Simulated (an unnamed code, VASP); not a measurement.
# Ga36HN35 (H_N): VASP beside the unnamed code, part 2 of 2

Aim: how closely do two programs agree when they are given the same cell, functional and k mesh? Of the first pair: The structure shown is the start of the unnamed-code relaxation below; VASP solves that cell, so the two are compared at the walk's first step.

VASP 6.6.1 and the unnamed code.

So far. Step 3 (VASP: single point, r2SCAN, start cell, pair 1): The run ends at a pressure of 2.39 GPa, with forces up to 1.9 eV/Å.

**4. Comparison**

Known differences besides the potentials themselves: VASP keeps PBE cores, the unnamed code makes them for the functional; fixed occupations in the unnamed code, narrow Gaussian smearing in VASP; the cutoff is 500 eV in the unnamed code and 580 eV in VASP (PREC = Accurate, projectors in real space). Total energies have different zeros and are not compared.

Forces on 9 of the 72 atoms, those with the largest forces and the largest differences (eV/Å; atoms numbered as in POSCAR):

| atom | unnamed code x, y, z | VASP x, y, z |
| --- | --- | --- |
| Ga7 | -0.216, 0.641, -1.313 | -0.215, 0.660, -1.336 |
| Ga14 | -1.462, -0.173, -0.798 | -1.455, -0.122, -0.824 |
| Ga17 | 0.426, -0.063, -0.152 | 0.442, -0.053, -0.087 |
| Ga18 | 0.361, 0.720, 1.574 | 0.431, 0.691, 1.585 |
| Ga30 | 0.354, 1.301, -0.370 | 0.320, 1.261, -0.401 |
| Ga32 | 0.723, 0.660, -1.650 | 0.751, 0.667, -1.654 |
| Ga33 | 1.166, -0.887, 0.455 | 1.178, -0.917, 0.433 |
| N65 | 0.091, 0.997, 1.134 | 0.114, 1.026, 1.161 |
| N67 | 0.103, -1.357, -0.698 | 0.122, -1.368, -0.718 |

The forces differ by 17 meV/Å r.m.s., which is 2.7 % of the r.m.s. force of 0.628 eV/Å (both taken over all components).

**5. The unnamed code: relaxation, r2SCAN**

This run makes the geometry at which the two programs are then compared.

The structure compared here is the end of the unnamed-code relaxation.

This is the run of step 2 again, met here at its other cell.

**6. VASP: single point, r2SCAN, relaxed atoms in a fixed cell, pair 2**

The same cell, functional and mesh now go to VASP, with its own data sets.

The input, INCAR:

```
SYSTEM = Ga36HN35
PREC = Accurate
ENCUT = 580
EDIFF = 1E-06
NELM = 120
ISMEAR = 0
SIGMA = 0.01
LREAL = Auto
ALGO = Normal
METAGGA = R2SCAN
LASPH = .TRUE.
NBANDS = 376
LORBIT = 11
LWAVE = .FALSE.
LCHARG = .FALSE.
ISIF = 2
ISYM = 0
GGA_COMPAT = .FALSE.
EFERMI = MIDGAP
LMIXTAU = .TRUE.
NCORE = 2
```

The input, POSCAR:

```
Ga36HN35
1.0
    9.5498178171     -0.0000000087      0.0000000000
   -4.7749089011      8.2703848355      0.0000000000
    0.0000000000      0.0000000000     10.3676634600
Ga N H
36 35 1
Direct
    0.2274100000      0.1145200000      0.2490200000
    0.1082600000      0.2201200000      0.4985900000
    0.2192800000      0.1080100000      0.7527200000
    0.1122800000      0.2230500000      0.0000300000
    0.2277300000      0.4457700000      0.2478900000
    0.1079700000      0.5558300000      0.4980400000
    0.2205200000      0.4430100000      0.7507500000
    0.1130300000      0.5566700000      0.9971300000
    0.2257500000      0.7792100000      0.2481200000
    0.1067800000      0.8831200000      0.4986600000
    0.2226200000      0.7769900000      0.7488600000
    0.1128600000      0.8895300000      0.9975600000
    0.5586300000      0.1155000000      0.2495000000
    0.4245900000      0.2023600000      0.5096600000
    0.5569000000      0.1092500000      0.7524900000
    0.4484100000      0.2271100000      0.0027200000
    0.5808400000      0.4603100000      0.2618800000
    0.4318100000      0.5546500000      0.5052100000
    0.5548800000      0.4424800000      0.7473000000
    0.4483000000      0.5557500000      0.0011100000
    0.5590700000      0.7782100000      0.2487600000
    0.4443600000      0.8886700000      0.4996900000
    0.5570800000      0.7785200000      0.7507800000
    0.4464900000      0.8901200000      0.0008200000
    0.8910400000      0.1123800000      0.2486700000
    0.7769800000      0.2244800000      0.4985100000
    0.8893700000      0.1108900000      0.7482800000
    0.7803200000      0.2243600000      0.9981200000
    0.8957600000      0.4468200000      0.2456900000
    0.7635100000      0.5510200000      0.4756200000
    0.8865500000      0.4448900000      0.7432000000
    0.7823800000      0.5581700000      0.9943300000
    0.8963500000      0.7829700000      0.2457500000
    0.7781400000      0.8879200000      0.4978400000
    0.8861100000      0.7735100000      0.7434000000
    0.7802300000      0.8899400000      0.9976700000
    0.2122800000      0.1024200000      0.4368100000
    0.1136600000      0.2232400000      0.1880800000
    0.2249700000      0.1131900000      0.9401600000
    0.1117700000      0.2214700000      0.6874000000
    0.2167200000      0.4427100000      0.4360400000
    0.1180500000      0.5576100000      0.1853400000
    0.2251500000      0.4453200000      0.9385500000
    0.1110500000      0.5550000000      0.6863200000
    0.2232600000      0.7777000000      0.4368500000
    0.1183200000      0.8931800000      0.1853800000
    0.2249800000      0.7791800000      0.9368600000
    0.1105700000      0.8869400000      0.6870800000
    0.5527800000      0.1147000000      0.4391500000
    0.4528400000      0.2330200000      0.1933500000
    0.5569800000      0.1125100000      0.9403800000
    0.4421000000      0.2159400000      0.6941100000
    0.4521900000      0.5556500000      0.1907400000
    0.5588100000      0.4462800000      0.9356300000
    0.4437900000      0.5564900000      0.6905300000
    0.5540700000      0.7737900000      0.4381000000
    0.4490100000      0.8917500000      0.1893300000
    0.5570400000      0.7785300000      0.9388800000
    0.4452500000      0.8882500000      0.6878400000
    0.8853400000      0.1104900000      0.4370900000
    0.7807800000      0.2239000000      0.1865800000
    0.8906500000      0.1123800000      0.9366700000
    0.7772000000      0.2209800000      0.6866700000
    0.8898500000      0.4445900000      0.4338900000
    0.7935800000      0.5636800000      0.1788400000
    0.8913200000      0.4453700000      0.9323900000
    0.7716300000      0.5518000000      0.6749800000
    0.8913500000      0.7813900000      0.4334300000
    0.7811800000      0.8906500000      0.1861200000
    0.8912400000      0.7798000000      0.9324300000
    0.7776700000      0.8887300000      0.6861600000
    0.4388600000      0.3796500000      0.4960300000
```

The input, KPOINTS:

```
Points of the shifted mesh
1
Reciprocal
 0.2500000000  0.2500000000  0.2500000000 1
```

Potentials, in the order of the species: Ga_d, N and H (PBE family, release 64).

The run is started by

```
$ mpirun -np 8 vasp_std
```

Numbers of over 12 decimals in the logs are rounded to 6 here.

The log of the run:

```text
[banner, memory and clock lines left out]
running    8 mpi-ranks, on    1 nodes
[...]
[... a notice as in an earlier step ...]

 LDA part: xc-table for (None), standard interpolation
 POSCAR, INCAR and KPOINTS ok, starting setup
[...]
entering main loop
       N       E                     dE             d eps       ncg     rms          rms(c)
DAV:   1     0.130475184578E+05    0.13048E+05   -0.24331E+05   752   0.352E+03
DAV:   2     0.262670389764E+04   -0.10421E+05   -0.99369E+04   752   0.102E+03
DAV:   3    -0.408566941216E+03   -0.30353E+04   -0.28570E+04   872   0.354E+02
DAV:   4    -0.887619040479E+03   -0.47905E+03   -0.46164E+03   824   0.137E+02
[...]
DAV:  22    -0.780311075965E+03   -0.22527E-04   -0.10833E-05   864   0.117E-02    0.129E-03
DAV:  23    -0.780311074881E+03    0.10842E-05   -0.10870E-06   464   0.563E-03    0.942E-04
DAV:  24    -0.780311075736E+03   -0.85497E-06   -0.44597E-07   448   0.367E-03
   1 F= -.78031108E+03 E0= -.78031108E+03  d E =0.000000E+00
```

Parts of OUTCAR (step 6):

```text
 POSITION                                       TOTAL-FORCE (eV/Angst)
 -----------------------------------------------------------------------------------
      1.62490      0.94712      2.58176        -0.000623     -0.005649      0.002387
     -0.01719      1.82048      5.16921        -0.008126     -0.001981     -0.004274
      1.57835      0.89328      7.80395         0.003199     -0.015289      0.002615
      0.00721      1.84471      0.00031        -0.002904      0.006362     -0.002562
      0.04627      3.68669      2.57004        -0.005355     -0.003978      0.004319
     -1.62294      4.59693      5.16351        -0.009419      0.005511      0.002284
     -0.00941      3.66386      7.78352        -0.005440      0.000616      0.003669
     -1.57863      4.60388     10.33791        -0.004446     -0.006478     -0.001158
     -1.56479      6.44437      2.57242        -0.004253      0.006751      0.000202
     -3.19709      7.30374      5.16994         0.011451     -0.013745      0.004296
     -1.58408      6.42601      7.76393        -0.000668     -0.000808      0.005116
     -3.16963      7.35676     10.34237         0.000424     -0.015677     -0.000089
      4.78331      0.95523      2.58673         0.005184     -0.006534      0.001761
      3.08851      1.67360      5.28398         0.012342      0.026350     -0.010510
[...]
-----------------------------------------------------------------------------------
    total drift:                               -0.024767     -0.060767     -0.071645

  FREE ENERGIE OF THE ION-ELECTRON SYSTEM (eV)
  ---------------------------------------------------
  free  energy   TOTEN  =      -780.3110757360 eV

  energy  without entropy=     -780.3110757360  energy(sigma->0) =     -780.31107574

[... 1 part as in an earlier step ...]
```

The run ends at a pressure of 1.28 GPa, with forces up to 0.062 eV/Å.

**7. Side by side**

Compared:

```
              quantity  unnamed  VASP  difference
gap on the k mesh (eV)   2.275  2.263      +0.012
```

A gap on the mesh is an upper bound, since the band edges may lie between its points.

**8. What came out**

```json
{
 "r.m.s. force difference (single point, r2SCAN, start cell, pair 1)": "2.7 % of the r.m.s. force",
 "difference in gap on the k mesh (single point, r2SCAN, relaxed atoms in a fixed cell, pair 2)": "0.012 eV"
}
```

In words: The r.m.s. force difference is 2.7 % of the r.m.s. force (single point, r2SCAN, start cell, pair 1), within the 3 % picked in this series as the mark of a large difference. Such differences can come from data sets, numerical settings and the points named under the comparisons, not from the functional's error against experiment.

[Lines on the potential files, build, host, timing and source positions are cut from VASP's logs without a mark.]

[Logs are printed without paths, hosts, clocks, repeated set-up lines and the standing remarks that a program may print on its own settings, such as how far it seeks lower states.]

[Hosts, paths, dates, database ids (printed as entryN), source tags and the programs' standing remarks are cut or masked in the printed files.]

[VASP runs that did not converge can be left out without a line of their own.]
